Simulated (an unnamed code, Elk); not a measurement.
Convergence of ZrRh

```xyz
2
Lattice="3.2827 0.0000 0.0000 0.0000 3.2827 0.0000 0.0000 0.0000 3.2827" Properties=species:S:1:pos:R:3 pbc="T T T"
Zr    1.6414    1.6414    1.6414
Rh    0.0000    0.0000    0.0000
```

Atoms are numbered in the order listed.

The cell is the one relaxed in the Materials Project (mp-2808), not relaxed further here; entries there can be hypothetical.

Spin polarisation is left out, and whether a magnetic state lies lower isn't shown here.

Sphere radii of the base run: Zr 2.48, Rh 2.48 bohr.

Computed with DFT, PBE, all-electron APW+lo, Dirac cores, scalar-relativistic bands in Elk 11.2.3 with local patches.

Sampling and basis: a Γ-centred 9×9×9 k mesh, Fermi–Dirac smearing of 0.0816 eV, R·Kmax = 8 on the mean sphere radius, lmax = 10, no spin polarisation; the unnamed code's LAPW agrees with Elk's plain run of this crystal in finding no gap (where the two part, Elk's levels and gaps are left out). One setting is then changed at a time.

| smearing | free energy less the base's (meV/atom) | Zr1 1s below the Fermi level (eV) | charge in the sphere of Zr1 (e) | loops | basis size at Γ |
| --- | --- | --- | --- | --- | --- |
| Fermi–Dirac 0.0816 eV (base) | 0.0 | 17812.07 | 37.663 | 18 | 178 |
| Gaussian 0.0816 eV | ? | 17812.07 | 37.662 | 17 | 178 |
| Fermi–Dirac 0.272 eV | ? | 17811.96 | 37.671 | 18 | 178 |

Fill in "free energy less the base's (meV/atom)" for the row "Fermi–Dirac 0.272 eV".

-108.

Fill in "free energy less the base's (meV/atom)" for the row "Gaussian 0.0816 eV".

12.1.

Wall time with 2 atoms in the input: unnamed code, 15 s, on one thread (processor not recorded). The unnamed code was a development build.
